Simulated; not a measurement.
NbRu: the effect of functional

The system is NbRu.

```
Ru Nb
1.0
     3.03948    0.00000    0.00000
     0.00000    3.03948    0.00000
     0.00000    0.00000    3.42448
Ru Nb
1 1
Direct
  0.50000 0.50000 0.50000
  0.00000 0.00000 0.00000
```

The cell isn't the ideal one: volume scaled by 1.04.

Alike in all runs:

| Quantity | Value |
| --- | --- |
| Program | unnamed code |
| Task | single point |
| Potentials or basis | all-electron LAPW, scalar-relativistic |
| Cutoff | 249 eV (chosen from the basis error) |
| Basis error allowed | 0.001 eV/atom |
| k mesh | 9 × 9 × 8 |
| Occupations | fermi-dirac, width 0.05 eV |
| Spin | no spin polarisation |

Problem. One run gave: pressure -9.9 GPa. Which functional did it use?
A. LDA
B. r2SCAN
C. PBEsol

Solution. A.

| functional | pressure (GPa) |
| --- | --- |
| LDA | -9.9 |
| PBEsol | -5.3 |
| r2SCAN | -0.6 |

Time and hardware: 3 timed runs behind this (inputs of 2 atoms) took 25 to 35 s of wall time each, on one thread of Arm Neoverse V1. The hosts were shared with other jobs. The program was a development build.
